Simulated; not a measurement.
Structure: RuP2 (Pnnm) from a database structure, at its r2SCAN minimum. Space group Pnnm (No. 58), orthorhombic; conventional cell a = 5.117 Å, b = 5.902 Å, c = 2.896 Å, 14.58 Å³ an atom. P has 1 P at 2.24 Å and 3 Ru at 2.36–2.37 Å; Ru has 6 P at 2.36–2.37 Å.

```
P Ru
1.0
     5.11675    0.00000    0.00000
     0.00000    5.90234    0.00000
     0.00000    0.00000    2.89608
P Ru
4 2
Direct
  0.33716 0.87354 0.50000
  0.66284 0.12646 0.50000
  0.16284 0.37354 0.00000
  0.83716 0.62646 0.00000
  0.50000 0.50000 0.50000
  0.00000 0.00000 0.00000
```

3 runs of the program on this cell differ in the functional (and in the settings that go with it). Levels are in eV from each run's valence top; v1 is the last filled band, c1 the first empty one.

Run A, mean stress -6.8 GPa (compression positive):

| point | v2 | v1 | c1 | c2 |
| --- | --- | --- | --- | --- |
| Γ | -0.56 | -0.29 | 1.43 | 2.94 |
| X | -0.55 | -0.55 | 3.75 | 3.75 |
| S | -0.43 | -0.43 | 2.64 | 2.64 |
| Y | -0.56 | -0.56 | 2.63 | 2.63 |

Run B, mean stress -4.3 GPa (compression positive):

| point | v2 | v1 | c1 | c2 |
| --- | --- | --- | --- | --- |
| Γ | -0.91 | -0.77 | 2.78 | 4.54 |
| X | -1.06 | -1.06 | 5.46 | 5.46 |
| S | -0.47 | -0.47 | 4.26 | 4.26 |
| Y | -0.76 | -0.76 | 4.12 | 4.12 |

Run C, mean stress -4.2 GPa (compression positive):

| point | v2 | v1 | c1 | c2 |
| --- | --- | --- | --- | --- |
| Γ | -0.89 | -0.72 | 2.12 | 3.84 |
| X | -1.00 | -1.00 | 4.75 | 4.75 |
| S | -0.46 | -0.46 | 3.57 | 3.57 |
| Y | -0.74 | -0.74 | 3.42 | 3.42 |

Question: Match the runs to LDA, HSE06, PBE0.

Answer: A is LDA, B is PBE0, C is HSE06. In order of the gap: LDA 0.45, HSE06 1.06, PBE0 1.73 eV.

Spin-unpolarised throughout; all numbers are computed.

Spin-orbit coupling is left out.

The program warns that its thresholds are loose for a hybrid's stress.

The meshes of the hybrids are coarse, so their gaps aren't converged to the digits shown.

Wall time of the runs with 6 atoms in the input: LDA single point, 3.6 s on 2 threads; PBE band structure, 6.3 s on 2 threads; PBE relaxation, 11 s on 2 threads; r2SCAN relaxation, 28 s on 2 threads; PBE0 single point, 50 s on one NVIDIA H100 GPU, with 2 threads; HSE06 single point, 73 s on one NVIDIA H100 GPU, with 2 threads. They ran on 2 threads of AMD EPYC 7R13 (Zen 3), plus one NVIDIA H100 GPU for 2 of the runs. Each time covers all that its run computed. The hosts were shared, and the program was a development build.
